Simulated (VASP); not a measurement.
# CaS (Oldhamite) (Fm-3m) in VASP: a series of runs, part 2 of 2

VASP 6.6.1. Earlier steps stand in the parts before.

## 4. Band structure, PBE0

POSCAR reads:

```
CaS
1.0
    0.0000000000      2.8430000000      2.8430000000
    2.8430000000      0.0000000000      2.8430000000
    2.8430000000      2.8430000000      0.0000000000
Ca S
1 1
Direct
    0.0000000000      0.0000000000      0.0000000000
    0.5000000000      0.5000000000      0.5000000000
```

INCAR.step1 reads:

```
PREC = Accurate ; ENCUT = 520
EDIFF = 1E-5 ; ISMEAR = 0
SIGMA = 0.02 ; LREAL = False
LASPH = True ; NELM = 60
ALGO = Normal ; ISIF = 2
LWAVE = True ; LCHARG = False
NBANDS = 15 ; GGA = PE
KPAR = 4
```

INCAR.step2 reads:

```
PREC = Accurate ; ENCUT = 520
EDIFF = 1E-6 ; ISMEAR = 0
SIGMA = 0.02 ; LREAL = False
LASPH = True ; NELM = 60
ALGO = Normal ; ISIF = 2
LWAVE = False ; LCHARG = False
GGA = PE ; LHFCALC = True
AEXX = 0.25 ; PRECFOCK = Fast
NBANDS = 15 ; ISTART = 1
HFRCUT = -1 ; KPAR = 4
```

KPOINTS reads:

```
regular mesh
0
Gamma
  6 6 6
```

KPOINTS_OPT reads:

```
path GXWKGLUWLK,UX
8
line-mode
reciprocal
 0.0000000000  0.0000000000  0.0000000000  G
 0.5000000000  0.0000000000  0.5000000000  X

 0.5000000000  0.0000000000  0.5000000000  X
 0.5000000000  0.2500000000  0.7500000000  W

 0.5000000000  0.2500000000  0.7500000000  W
 0.3750000000  0.3750000000  0.7500000000  K

 0.3750000000  0.3750000000  0.7500000000  K
 0.0000000000  0.0000000000  0.0000000000  G

 0.0000000000  0.0000000000  0.0000000000  G
 0.5000000000  0.5000000000  0.5000000000  L

 0.5000000000  0.5000000000  0.5000000000  L
 0.6250000000  0.2500000000  0.6250000000  U

 0.6250000000  0.2500000000  0.6250000000  U
 0.5000000000  0.2500000000  0.7500000000  W

 0.5000000000  0.2500000000  0.7500000000  W
 0.5000000000  0.5000000000  0.5000000000  L

 0.5000000000  0.5000000000  0.5000000000  L
 0.3750000000  0.3750000000  0.7500000000  K

 0.6250000000  0.2500000000  0.6250000000  U
 0.5000000000  0.0000000000  0.5000000000  X
```

Launch:

```console
> cat potpaw_PBE.64/Ca_sv/POTCAR potpaw_PBE.64/S/POTCAR > POTCAR
> cp INCAR.step1 INCAR
> mpirun -np 4 vasp_std > vasp.out
> cp INCAR.step2 INCAR
> mpirun -np 4 vasp_std > vasp.out
```

Run time: 19 min. Hardware: 4 MPI ranks of Intel Xeon Platinum 8375C at 2.90GHz (Ice Lake), shared host; peak memory 0.25 GiB.

It converged, with:

```
Free energy             : -12.2122 eV
Pressure                : 0.5 GPa
Band gap on the k mesh  : 4.09 eV, indirect (least direct gap 5.02 eV)
Band gap along the path : 4.09 eV, indirect (least direct gap 5.02 eV)
```

Levels at the corners of the path, in eV from the valence-band top:
```tsv
point	band 4	band 5	band 6	band 7	band 8	band 9	band 10	band 11	band 12	band 13
Γ	-21.73	-12.60	0.00	0.00	0.00	5.89	6.21	6.21	6.21	6.88
X	-21.79	-11.88	-2.61	-0.93	-0.93	4.09	7.86	7.90	9.28	9.38
X	-21.79	-11.88	-2.61	-0.93	-0.93	4.09	7.86	7.90	9.28	9.38
W	-21.80	-11.74	-2.02	-2.02	-1.73	6.89	6.89	8.11	8.87	9.39
W	-21.80	-11.74	-2.02	-2.02	-1.73	6.89	6.89	8.11	8.87	9.39
K	-21.77	-11.76	-2.32	-2.09	-1.14	5.55	8.65	8.68	8.93	8.96
K	-21.77	-11.76	-2.32	-2.09	-1.14	5.55	8.65	8.68	8.93	8.96
Γ	-21.73	-12.60	0.00	0.00	0.00	5.89	6.21	6.21	6.21	6.88
Γ	-21.73	-12.60	0.00	0.00	0.00	5.89	6.21	6.21	6.21	6.88
L	-21.74	-11.66	-3.47	-1.26	-1.26	6.89	8.43	8.67	8.67	10.77
L	-21.74	-11.66	-3.47	-1.26	-1.26	6.89	8.43	8.67	8.67	10.77
U	-21.77	-11.76	-2.32	-2.09	-1.14	5.55	8.65	8.68	8.93	8.96
U	-21.77	-11.76	-2.32	-2.09	-1.14	5.55	8.65	8.68	8.93	8.96
W	-21.80	-11.74	-2.02	-2.02	-1.73	6.89	6.89	8.11	8.87	9.39
W	-21.80	-11.74	-2.02	-2.02	-1.73	6.89	6.89	8.11	8.87	9.39
L	-21.74	-11.66	-3.47	-1.26	-1.26	6.89	8.43	8.67	8.67	10.77
L	-21.74	-11.66	-3.47	-1.26	-1.26	6.89	8.43	8.67	8.67	10.77
K	-21.77	-11.76	-2.32	-2.09	-1.14	5.55	8.65	8.68	8.93	8.96
U	-21.77	-11.76	-2.32	-2.09	-1.14	5.55	8.65	8.68	8.93	8.96
X	-21.79	-11.88	-2.61	-0.93	-0.93	4.09	7.86	7.90	9.28	9.38
```

Caveat: the PAW data sets were made with another functional, which shifts forces and pressure a little.

## 5. G0W0 quasiparticle levels, LDA

POSCAR is that of step 4.

INCAR.step1 reads:

```
SYSTEM = CaS
PREC = Accurate
ENCUT = 500
EDIFF = 1E-8
ISMEAR = 0
SIGMA = 0.01
LREAL = .FALSE.
LASPH = .TRUE.
NELM = 80
ALGO = Normal
LWAVE = .TRUE.
LCHARG = .FALSE.
GGA = CA
KPAR = 4
```

INCAR.step2 reads:

```
SYSTEM = CaS
PREC = Accurate
ENCUT = 500
EDIFF = 1E-8
ISMEAR = 0
SIGMA = 0.01
LREAL = .FALSE.
LASPH = .TRUE.
NELM = 1
ALGO = Exact
LWAVE = .TRUE.
LCHARG = .FALSE.
GGA = CA
NBANDS = 303
LOPTICS = .TRUE.
ISTART = 1
KPAR = 4
```

INCAR.step3 reads:

```
SYSTEM = CaS
PREC = Accurate
ENCUT = 500
EDIFF = 1E-8
ISMEAR = 0
SIGMA = 0.01
LREAL = .FALSE.
LASPH = .TRUE.
ALGO = EVGW0
LWAVE = .FALSE.
LCHARG = .FALSE.
GGA = CA
NELMGW = 1
NBANDS = 303
ENCUTGW = 200
NOMEGA = 50
PRECFOCK = Fast
ISTART = 1
NBANDSGW = 16
KPAR = 4
```

KPOINTS reads:

```
Automatic mesh
0
G
  4 4 4
  0 0 0
```

Potentials or basis: VASP PAW LDA potentials, release 64 (Ca_sv_GW, S_GW).

Launch:

```console
> cat potpaw_LDA.64/Ca_sv_GW/POTCAR potpaw_LDA.64/S_GW/POTCAR > POTCAR
> cp INCAR.step1 INCAR
> mpirun -np 4 vasp_std > vasp.out
> cp INCAR.step2 INCAR
> mpirun -np 4 vasp_std > vasp.out
> cp INCAR.step3 INCAR
> mpirun -np 4 vasp_std > vasp.out
```

OUTCAR:

```text
SYSTEM = CaS
   PREC = Accurate
   ENCUT = 500
   EDIFF = 1E-8
   ISMEAR = 0
   LREAL = .FALSE.
   LASPH = .TRUE.
   GGA = CA
   NELMGW = 1
   ENCUTGW = 200
   PRECFOCK = Fast
   ISTART = 1

 ion  position               nearest neighbor table
   1  0.000  0.000  0.000-   2 2.84   2 2.84   2 2.84   2 2.84   2 2.84   2 2.84
   2  0.500  0.500  0.500-   1 2.84   1 2.84   1 2.84   1 2.84   1 2.84   1 2.84

  LATTYP: Found a face centered cubic cell.
 ALAT       =     5.6860000000

  Lattice vectors:

 A1 = (   0.0000000000,   2.8430000000,   2.8430000000)
 A2 = (   2.8430000000,   0.0000000000,   2.8430000000)
 A3 = (   2.8430000000,   2.8430000000,   0.0000000000)

Analysis of symmetry for initial positions (statically):
=====================================================================
 Subroutine PRICEL returns:
 Original cell was already a primitive cell.

 Routine SETGRP: Setting up the symmetry group for a
 face centered cubic supercell.

 Subroutine GETGRP returns: Found 48 space group operations
 (whereof 48 operations were pure point group operations)
 out of a pool of 48 trial point group operations.

The static configuration has the point symmetry O_h .

Analysis of symmetry for dynamics (positions and initial velocities):
=====================================================================
 Subroutine PRICEL returns:
 Original cell was already a primitive cell.

 Routine SETGRP: Setting up the symmetry group for a
 face centered cubic supercell.
[... 80 lines left out ...]
   ISTART =      1    job   : 0-new  1-cont  2-samecut
   ICHARG =      0    charge: 1-file 2-atom 10-const
   ISPIN  =      1    spin polarized calculation?
   LNONCOLLINEAR =      F non collinear calculations
   LSORBIT =      F    spin-orbit coupling
   LASPH  =      T    aspherical Exc in radial PAW
   ENCUT  =  500.0 eV  36.75 Ry    6.06 a.u.   7.33  7.33  7.33*2*pi/ulx,y,z
   NELM   =     60;   NELMIN=  2; NELMDL=  0     # of ELM steps
   EDIFF  = 0.1E-07   stopping-criterion for ELM
   LREAL  =      F    real-space projection
   EDIFFG = 0.1E-06   stopping-criterion for IOM
   NSW    =      0    number of steps for IOM
   IBRION =     -1    ionic relax: 0-MD 1-quasi-New 2-CG
   NFREE  =      0    steps in history (QN), initial steepest desc. (CG)
   ISIF   =      0    stress and relaxation
   ISYM   =      3    0-nonsym 1-usesym 2-fastsym
   POTIM  = 0.5000    time-step for ionic-motion
   TEBEG  =    0.0;   TEEND  =   0.0 temperature during run
   PSTRESS=    0.0 pullay stress
   NELECT =      16.0000    total number of electrons
   NUPDOWN=      -1.0000    fix difference up-down
   EMIN   =  10.00;   EMAX   =-10.00  energy-range for DOS
   EFERMI =   0.00;   METHOD = LEGACY
   ISMEAR =     0;   SIGMA  =   0.01  broadening in eV -4-tet -1-fermi 0-gaus
   EFERMI_NEDOS =   21; number of points for ismear=-14 and -15
   IALGO  =     38    algorithm
   IMIX   =      4    mixing-type and parameters
     AMIX     =   0.40;   BMIX     =  1.00
     AMIX_MAG =   1.60;   BMIX_MAG =  1.00
  volume/ion in A,a.u.               =      22.98       155.07
  Fermi-wavevector in a.u.,A,eV,Ry     =   1.151670  2.176340 18.045996  1.326343
  Thomas-Fermi vector in A             =   2.288326
   LORBIT       =      0    0 simple, 1 ext, 2 COOP (PROOUT), +10 PAW based schemes
   GGA     = CA    functional components
   LHFCALC =     T    Hartree Fock is set to
   PRECFOCK=fast      Normal, Fast or Accurate (Low or Medium for compatibility)
   ENCUT4O =  -1.0   cutoff for four orbital integrals eV
   NKREDX  =     1    reduce k-point grid by
   NKREDY  =     1    reduce k-point grid by
   NKREDZ  =     1    reduce k-point grid by
   AEXX    =    1.0000 exact exchange contribution
   HFSCREEN=    0.0000 screening length (either q_TF or 0.3 A-1)
   HFSCREENC=   0.0000 screening length for correlation (either q_TF or 0.3 A-1)
   ENCUTFOCK=  -1.0 apply spherical cutoff to Coloumb kernel
   IVDW    =     0    specifies the selected vdW correction
   LEPSILON=     F    determine dielectric tensor
   LRPA    =     F    only Hartree local field effects (RPA)
   LRPAFORCE           =     F    calculate RPA forces
   ENCUTGW             = 200.0    cutoff for response function in eV
   ENCUTGWSOFT         = 160.0    soft cutoff for Coulomb kernel in GW response function in eV
   ENCUTLF             =  -1.0    cutoff for local field effects
   NELMGW              =     1    number of iterations in solving QP/BSE equation
   NELMHF              =     1    number of iterations in the inner HF iteration
   NKREDLFX            =     1    NKREDLFY  =   1   NKREDLFZ  =   1
 non-spin polarized calculation
 Gauss-broadening in eV      SIGMA  =   0.01
  energy-cutoff  :      500.00
  volume of cell :       45.96
 maximum number of plane-waves:      1211
 NGX is ok and might be reduce to    30
  NGX = 16; NGY = 16; NGZ = 16
   NGX = 15   NGY = 15   NGZ = 15
 maximum number of plane-waves:       303

 QP shifts <psi_nk| G(iteration)W_0 |psi_nk>: iteration 1
 for sc-GW calculations column KS-energies equals QP-energies in previous step
 and V_xc(KS)=  KS-energies - (<T + V_ion + V_H > + <T+V_H+V_ion>^1  + <V_x>^1)

 k-point   1 :       0.0000    0.0000    0.0000
  band No.  KS-energies  QP-energies   sigma(KS)   V_xc(KS)     V^pw_x(r,r')   Z            occupation Imag(sigma)

      1     -34.8182     -36.2513     -22.7711     -20.3321     -34.3349       0.5876       2.0000       1.0924
      2     -16.0928     -18.0815     -22.6632     -19.8831     -27.7982       0.7153       2.0000       0.3919
      3     -16.0928     -18.0815     -22.6632     -19.8831     -27.7982       0.7153       2.0000       0.3919
      4     -16.0928     -18.0815     -22.6632     -19.8831     -27.7982       0.7153       2.0000       0.3919
      5      -7.3713      -8.3284     -14.5625     -13.1398     -20.9963       0.6727       2.0000       1.3985
      6       3.9296       2.9531     -14.5601     -13.2694     -16.0752       0.7565       2.0000       0.1576
[... 135 lines left out ...]
      2     -16.1855     -18.1526     -22.5180     -19.7262     -27.6869       0.7046       2.0000       0.4201
      3     -16.1855     -18.1526     -22.5180     -19.7262     -27.6869       0.7046       2.0000       0.4201
      4     -16.1562     -18.0960     -22.5235     -19.7695     -27.7144       0.7043       2.0000       0.4257
      5      -6.6044      -7.5690     -15.2162     -13.8116     -21.3465       0.6867       2.0000       1.2376
      6       2.0889       1.0633     -13.3999     -12.0222     -15.4423       0.7444       2.0000       0.2104
[... 8 lines left out ...]
     15      13.7858      14.5266      -9.6356     -10.5961      -4.5840       0.7712       0.0000      -0.3832
     16      14.0347      15.4394     -11.2815     -13.1736      -5.6686       0.7424       0.0000      -0.5164
```

Wall time 70 s (4 MPI ranks of Intel Xeon Platinum 8559C (Emerald Rapids), shared host); peak memory 0.64 GiB.

Results:

```yaml
Band_gap_on_the_k_mesh_mean-field_level: 2.13 eV, indirect (least direct gap 2.96 eV)
Quasiparticle_gap: 4.17 eV
Least_direct_quasiparticle_gap: 5.05 eV
```

Caveat: the k mesh is coarse (spacing up to 0.48 Å⁻¹), so the values aren't converged; bands, screening cutoff and mesh are small and nothing is extrapolated, so the quasiparticle values aren't converged.

## 6. Overview

```tsv
task	level	potentials or basis	k mesh	cutoff (eV)	smearing	grid for exact exchange (PRECFOCK)	screening parameter	exchange at q = 0	GW scheme	GW iterations	mesh quality	gap on the mesh (eV)	pressure (GPa)
band structure	HSE06	VASP PAW PBE potentials, release 64 (Ca_sv, S)	6 × 6 × 6	520	gaussian 0.02 eV	Fast	0.2 1/A	-	-	-	not flagged	3.41	0.6
band structure	HSE03	VASP PAW PBE potentials, release 64 (Ca_sv, S)	6 × 6 × 6	520	gaussian 0.02 eV	Fast	-	-	-	-	not flagged	3.19	0.6
band structure	PBE0	VASP PAW PBE potentials, release 64 (Ca_sv, S)	6 × 6 × 6	520	gaussian 0.02 eV	Fast	-	truncated	-	-	not flagged	4.09	0.5
G0W0 quasiparticle levels	LDA	VASP PAW LDA potentials, release 64 (Ca_sv_GW, S_GW)	4 × 4 × 4	500	gaussian 0.01 eV	-	-	-	G0W0	1	coarse	-	-
```

Alike in all rows: no spin polarisation; cell as given.

Caveats: some runs use coarse meshes; the PAW data sets were made with another functional, which shifts forces and pressure a little (some runs); bands, screening cutoff and mesh are small and nothing is extrapolated, so the quasiparticle values aren't converged (some runs).

Absolute energies hang on the potentials; compare differences alone.
